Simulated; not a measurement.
## ZnGa$_{2}$S$_{4}$: do energies and stresses tell the same story?

All numbers below come from DFT r2SCAN, scalar-relativistic, plane waves, PAW.

Cutoff 500 eV; k points 8×8×8 on the computed 7-atom cell (Γ-centred); Gaussian smearing, width 0.02 eV; no spin polarisation.

Relaxed cell: I-42m, a = 5.192 Å, b = 5.192 Å, c = 10.798 Å, α = 90.00°, β = 90.00°, γ = 90.00°, 7 atoms in the primitive cell. Whether it is the stable form of this composition wasn't checked.

Energies at zero smearing and pressures from the stress tensor, at volumes with shape and atoms relaxed:
| V (Å³/atom) | E − E(first) (meV/atom) | P (GPa) |
| --- | --- | --- |
| 19.541 | 0.00 | 3.75 |
| 20.165 | -10.55 | 1.72 |
| 20.788 | -13.83 | 0.01 |
| 21.412 | -10.91 | -1.47 |
| 22.036 | -2.67 | -2.73 |

Question: Check P = −dE/dV between neighbouring volumes, and get the bulk modulus from the pressures alone.

Answer: With 1 eV/Å³ = 160.2 GPa:
```csv
middle V (Å³/atom),−ΔE/ΔV (GPa),mean P (GPa)
19.853,2.711,2.736
20.477,0.842,0.864
21.100,-0.751,-0.731
21.724,-2.117,-2.100
```

The two differ by 0.02 GPa at most. The mean of two end pressures misses the average over a step by about ΔV² P″/12, up to 0.03 GPa here; with that taken off 0.00 GPa remains. Around V = 20.788 Å³/atom, the two neighbours give B = −V ΔP/ΔV = 20.788 × 3.19 / 1.247 = 53.2 GPa, against B0 = 53.1 GPa from the Birch–Murnaghan fit of the energies.

Cost: 6 runs of about 22 core-minutes in all, on AMD EPYC 7R43 (Zen 3) (shared hosts).